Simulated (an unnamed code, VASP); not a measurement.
One calculation of GaSe, two programs

Contents of INCAR:

```
ALGO = Normal ; EDIFF = 1E-7
ENCUT = 520 ; GGA = PE
ISIF = 2 ; ISMEAR = -1
LASPH = T ; LCHARG = F
LREAL = F ; LWAVE = F
NBANDS = 27 ; NELM = 60
PREC = Accurate ; SIGMA = 0.05
```

The input KPOINTS:

```
k-points
0
Gamma
  8 8 8
```

File POSCAR:

```
GaSe
1.0
    1.9119232480      1.1038494019      8.8192472736
   -1.9119232480      1.1038494019      8.8192472736
    0.0000000000     -2.2076988039      8.8192472736
Se Ga
2 2
Direct
    0.5759746700      0.5759746700      0.5759746700
    0.7576723700      0.7576723700      0.7576723700
    0.9535395200      0.9535395200      0.9535395200
    0.0468134400      0.0468134400      0.0468134400
```

File input.yaml:

```yaml
crystal:
  lattice:
    - [1.911923248, 1.1038494019, 8.8192472736]
    - [-1.911923248, 1.1038494019, 8.8192472736]
    - [0.0, -2.2076988039, 8.8192472736]
  atoms:
    - { symbol: Se, position: [0.57597467, 0.57597467, 0.57597467] }
    - { symbol: Se, position: [0.75767237, 0.75767237, 0.75767237] }
    - { symbol: Ga, position: [0.95353952, 0.95353952, 0.95353952] }
    - { symbol: Ga, position: [0.04681344, 0.04681344, 0.04681344] }
hamiltonian:
  xc: pbe
  pseudopotentials: { kind: paw }
kpoints:
  mp_grid: { grid: [8, 8, 8] }
scf:
  occupations: { method: fermi_dirac, width: 0.05 }
output:
  forces: true
  stress: true
  eigenvalues: true
```

Change from the starting cell: volume scaled by 1.04.

Alike in both runs: task single point; functional PBE; k mesh 8 × 8 × 8; occupations fermi-dirac, width 0.05 eV; no spin polarisation.

|  | VASP | unnamed code |
| --- | --- | --- |
| version | VASP 6.6.1 | unnamed code |
| potentials or method | VASP PAW PBE potentials, release 64 (Se, Ga_d) | unnamed-code PAW |
| plane-wave cutoff (eV) | 520 | 420 |
| valence electrons in the cell | 38 | 58 |

The unnamed code gave:

- gap on the k mesh at the Fermi level (eV): 1.18
- least direct gap on the mesh (eV): 1.18
- pressure (GPa): -0.1
- largest component of the traceless stress (GPa): 0.17
- rms of the force components (eV/Å): 0.013

Which values does VASP return?

gap on the k mesh at the Fermi level (eV): 1.17; least direct gap on the mesh (eV): 1.17; pressure (GPa): 0.0; largest component of the traceless stress (GPa): 0.16; rms of the force components (eV/Å): 0.003.

Atom by atom the forces differ by 0.012 eV/Å (rms over components). The two sets of potentials don't hold the same shells in valence.

A k mesh can miss the band edges.

Run times:

|  | VASP | unnamed code |
| --- | --- | --- |
| wall time | not given | 9.3 s |
| run on | 1 core | 2 threads |
| processor | Intel Xeon Platinum 8259CL (Skylake/Cascade Lake) | Intel Xeon at 2.7 GHz |
| launch command | `mpirun -np 1 vasp_std > vasp.out` | `dft run input.yaml --threads 2 --pin off --max-ram 5120MiB --backend cpu --events-out ev --progress --plain --runs-dir out` |

Each run was timed once on a shared host, so it is rough. A time includes anything else that the run computed. The unnamed code was a development build.
